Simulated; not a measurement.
**SiO₂: moving O off its site**

SiO₂, P4_2/mnm, a = 4.236 Å, c = 2.690 Å. This isn't the usual stable structure of the compound. The program: PBE, PAW, 420 eV, Γ-centred 6×6×8 mesh on 6 atoms, Gaussian smearing 0.05 eV; no spin polarisation.

```yaml
crystal:
  lattice:
    - [4.23612, 0.00000, 0.00000]
    - [0.00000, 4.23612, 0.00000]
    - [0.00000, 0.00000, 2.69048]
  atoms:
    - { symbol: Si, position: [0.50000, 0.50000, 0.50000] }
    - { symbol: Si, position: [0.00000, 0.00000, 0.00000] }
    - { symbol: O, position: [0.69302, 0.69302, 0.00000] }
    - { symbol: O, position: [0.19302, 0.80698, 0.50000] }
    - { symbol: O, position: [0.30698, 0.30698, 0.00000] }
    - { symbol: O, position: [0.80698, 0.19302, 0.50000] }
```

Atom 3 (O) moves by x along the unit vector (-0.707, -0.707, 0.000), with its periodic images; all else is held. y is the free energy of the cell over the start, F the force along the path summed over the moved atoms.

```
  x (Å) y (meV) F (eV/Å)
-0.2000    627.0      6.59
-0.1333    271.0      4.15
-0.0667     66.8      2.01
 0.0000      0.0      0.00
 0.0333     16.5     -0.99
 0.0667     66.5     -2.00
 0.1000        ?         ?
 0.1333    267.6     -4.06
 0.1667    421.1     -5.14
 0.2000    610.5     -6.25
```

Q: Fit y = c2 x² + c3 x³ + c4 x⁴ to the energies of the other rows, give the force constant, and predict energy and force of the missing row.

A: Least squares on the rows shown. y = 14922 x² − 990.97 x³ + 13701 x⁴. The force constant is 2 c2 = 29.8 eV/Å² (for all images moving together, not for a lone atom). The force −dy/dx at the missing row is -3.01 eV/Å (computed -3.02). At x = 0.1000 the fit asked for gives 149.6 meV. The run gave 149.9 meV, so the fit is 0.3 meV too low, within the rms miss on the fitted rows (0.4 meV).

Run times: 10 of the runs behind this (PBE single point; inputs of 6 atoms) needed 10 to 25 s of wall time each (median 19 s), on one thread of AMD EPYC 7571. Launch command: `dft run input.yaml --threads 1 --pin off --max-ram 2560MiB --backend cpu --events-out ev --progress --plain --runs-dir out`. The hosts were shared with other jobs. The program was a development build.
